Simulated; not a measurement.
# Run, HfGe2

Input file of the program:

```yaml
crystal:
  lattice:
    - [3.802022, 0.0, 0.0]
    - [1.901011, -7.475696, 0.0]
    - [0.0, 0.0, -3.766547]
  atoms:
    - { symbol: Hf, position: [0.106, 0.788, 0.75] }
    - { symbol: Hf, position: [0.894, 0.212, 0.25] }
    - { symbol: Ge, position: [0.75, 0.5, 0.75] }
    - { symbol: Ge, position: [0.25, 0.5, 0.25] }
    - { symbol: Ge, position: [0.441, 0.118, 0.75] }
    - { symbol: Ge, position: [0.559, 0.882, 0.25] }
  symmetry: { tolerance: 0.0003 }
kpoints:
  mp_grid: { grid: [8, 8, 8], shift: [0, 0, 0] }
  band_path:
    path:
      - [0.0, 0.0, 0.0]
      - [0.0, -0.5, 0.0]
      - [0.46766774, -0.26616613, 0.0]
      - [0.53233226, 0.26616613, 0.0]
      - [0.0, 0.0, 0.0]
      - [0.0, 0.0, -0.5]
      - [0.53233226, 0.26616613, -0.5]
      - [0.46766774, -0.26616613, -0.5]
      - [0.0, -0.5, -0.5]
      - [0.0, -0.5, 0.0]
      - [0.0, 0.0, 0.0]
    npoints: 6
magnetization:
  spin_polarized: false
scf:
  occupations: { method: fermi_dirac }
  lower_state_search: "off"
  max_iter: 200
hamiltonian:
  pseudopotentials: { kind: paw }
  xc: pbe
basis:
  ecutwfc: 420
  fft_grid_basis: typed
output:
  forces: true
  stress: true
  eigenvalues: true
  bader: true
  populations: true
  elf: true
  write_potential: true
  volumetric_format: npy
  dos:
    e_range: [-12, 8]
    de: 0.05
    projected: { site_lists: { Ge: [Ge], Hf: [Hf] } }
checkpoint:
  read: saved_state
```

The saved state is an earlier solution for the same cell, perhaps on another mesh. 

Parts of the output:

```
SCF iter   1: F=—  Δρ=1.24e-3  dr2=2.84e-3
SCF iter   2: F=—  Δρ=7.47e-4  dr2=1.39e-3
SCF iter   3: F=—  Δρ=2.23e-4  dr2=1.66e-4
SCF iter   4: F=—  Δρ=1.39e-4  dr2=4.45e-5
SCF iter   5: F=—  Δρ=3.61e-5  dr2=1.60e-6
SCF iter   6: F=—  Δρ=1.65e-5  dr2=5.93e-7
SCF iter   7: F=-48625.4647 eV  Δρ=7.31e-6  dr2=8.90e-8
Free energy (F): -48625.4647 eV
Harris-Foulkes:  -48625.4647 eV  (|F-HF|=5.45e-8)
Internal energy: -48625.4091 eV  (E = F + TS)
E sigma→0 (E₀):  -48625.4369 eV
Entropy (-TS):   -0.0556 eV (-9.261 meV/atom)
Fermi energy:    16.6987 eV
--- Forces (eV/Å), atoms counted from 1 ---
  atom   1  Hf     0.0000    -0.1416     0.0000
  atom   2  Hf     0.0000     0.1416     0.0000
  atom   3  Ge     0.0000    -0.0244     0.0000
  atom   4  Ge     0.0000     0.0244     0.0000
  atom   5  Ge     0.0000    -0.2499     0.0000
  atom   6  Ge     0.0000     0.2499     0.0000
--- Stress (GPa, compression-positive) ---
        1.9262       0.0000       0.0000
        0.0000       2.1342       0.0000
        0.0000       0.0000       2.5506
  P = ⅓ Tr σ = 2.2037 GPa (22.037 kbar)
--- Löwdin populations: 6 sites ---
  site symbol       q [e]
     0     Hf     25.7104
     1     Hf     25.7104
     2     Ge     14.0664
     3     Ge     14.0664
     4     Ge     14.1379
     5     Ge     14.1379
  spilling = 0.0016 (of n_electrons = 108.0000)
```

Origin: a database entry at a rescaled volume.

Time and hardware: the run behind this (6 atoms in its input) took 1.8 min of wall time on one thread (processor not recorded). The program was a development build.
